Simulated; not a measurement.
Runs of the program on BaSO4. Symmetry: F-43m, No. 216, cubic system. The conventional cell has a = 7.398 Å, b = 7.398 Å, c = 7.398 Å, α = 90.00°, β = 90.00°, γ = 90.00°. Around Ba (site symmetry -43m) lie 12 O at 3.09 Å. Around S (site symmetry -43m) lie 4 O at 1.49 Å. O (site symmetry 3m) is surrounded by 1 S at 1.49 Å. The cell comes from a database or a generator and needn't be the stable form of this composition.

```csv
level,cutoff (eV),gap on the mesh (eV),pressure (GPa),relaxed volume (Å³/atom)
BLYP,420,4.43,0.0,17.44
r2SCAN,500,(c),0.0,16.16
revPBE,420,4.63,0.0,(a)
PBE,420,(d),0.0,16.82
RPBE,420,4.55,0.0,17.89
LDA,420,4.36,0.0,15.09
PBEsol,420,4.53,0.0,(b)
```

Alike in all rows: task relaxation of cell and atoms; potentials or basis built-in PAW; no spin polarisation; cell relaxed; k mesh 6 × 6 × 6; smearing fermi-dirac 0.05 eV.

Problem. Estimate the missing entries.

Solution. (a) 17.64; (b) 15.89; (c) 5.01; (d) 4.49.

Caveats: the plane-wave basis is chosen anew once the cell has moved, so the energies of steps on either side of that aren't comparable; spin-orbit coupling is left out, which moves the levels of the heavy elements; the PAW data sets come from PBE, with cores solved anew for the run's functional, which leaves a small shift of forces and pressure (some runs).

A k mesh can miss the band edges, and the runs leave out spin-orbit coupling on Ba.

Wall-clock times with 6 atoms in the input: PBE cell relaxation, 22 s; BLYP cell relaxation, 34 s; revPBE cell relaxation, 34 s; RPBE cell relaxation, 39 s; LDA cell relaxation, 39 s; PBEsol cell relaxation, 41 s; r2SCAN cell relaxation, 60 s. They ran on 2 threads of Arm Neoverse N1. This isn't a like-for-like benchmark. The hosts were shared, so the times are rough. The program was a development build.
